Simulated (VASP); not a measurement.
Crystal: IrPt.

```
CELL_PARAMETERS angstrom
1.39242 0.80392 4.49970
-1.39242 0.80392 4.49970
0.00000 -1.60783 4.49970
ATOMIC_POSITIONS crystal
Pt 0.50000 0.50000 0.50000
Ir 0.00000 0.00000 0.00000
```

The cell comes from a database or a generator and needn't be the stable form of this composition.

```yaml
Program: VASP 6.6.1
Task: single point
Functional: PBEsol
Potentials_or_basis: VASP PAW PBE potentials, release 64 (Pt, Ir)
Cutoff: 520 eV
k_mesh: 11 × 11 × 11
Occupations: fermi-dirac, width 0.05 eV
Spin: no spin polarisation
```

On this cell: pressure -11.7 GPa; largest force under 0.003 eV/Å; band gap on the k mesh none (metal or under the smearing width).

The same run follows on a disturbed copy (atoms moved at random, drawn with an rms of 0.05 Å):

```
CELL_PARAMETERS angstrom
1.39242 0.80392 4.49970
-1.39242 0.80392 4.49970
0.00000 -1.60783 4.49970
ATOMIC_POSITIONS crystal
Pt 0.49247 0.50926 0.50290
Ir 0.01490 0.99931 0.99567
```

Question: What changes?

Answer: The energy (extrapolated to zero smearing) moves by +4.0 meV/atom; pressure -11.5 GPa; largest force 0.341 eV/Å; band gap on the k mesh none (metal or under the smearing width).

Forces in eV/Å, atoms in the order of the input:
```
Pt   0.167  0.080  0.286
Ir  -0.167 -0.080 -0.286
```

Stress tensor (GPa, compression positive):
```
-12.11  -0.07   0.08
 -0.07 -12.05   0.01
  0.08   0.01 -10.48
```

Caveats: the PAW data sets were made with another functional, which shifts forces and pressure a little.

Cost: of two timed runs behind this (PBEsol single point; inputs of 2 atoms), the shorter needed 46 s of wall time and the longer 3.7 min, on one MPI rank of Intel Xeon 6975P-C (Granite Rapids). Launch command: `mpirun -np 1 vasp_std > vasp.out`. The hosts were shared with other jobs.
